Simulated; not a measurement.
# ZrTiN2: equation of state with LDA

The system is ZrTiN2.

```
CELL_PARAMETERS angstrom
3.15874 0.00000 0.00000
0.00000 3.15874 0.00000
0.00000 0.00000 4.45966
ATOMIC_POSITIONS crystal
Zr 0.00000 0.00000 0.00000
Ti 0.50000 0.50000 0.50000
N 0.50000 0.50000 0.00000
N 0.00000 0.00000 0.50000
```

The cell comes from a database or a generator and needn't be the stable form of this composition.

| Item | Value |
| --- | --- |
| Program | unnamed code |
| Task | equation of state |
| Functional | LDA |
| Potentials or basis | built-in PAW |
| Cutoff | 420 eV |
| Density cutoff | 1680 eV |
| k mesh | 8 × 8 × 6 |
| Occupations | fermi-dirac, width 0.05 eV |
| Spin | no spin polarisation |

The equilibrium volume is 10.48 Å³/atom (rough: see the caveat) and the bulk modulus at fixed shape and positions is 292 GPa (rough).

Energy against volume, from the lowest point:
```csv
volume (Å³/atom),energy (meV/atom)
10.457,0.00
10.679,3.31
10.902,14.42
11.124,32.48
11.347,56.81
11.569,86.68
11.792,121.54
```

All runs of the series together: 15 s on 2 threads of Intel(R) Xeon(R) Platinum 8259CL CPU @ 2.50GHz (Skylake/Cascade Lake) (shared host).

Caveat: the minimum lies near or beyond the end of the volumes run; the cell was scaled at fixed shape and fractional positions, which overstates the stiffness of a crystal with free parameters, most of all of layers and chains.
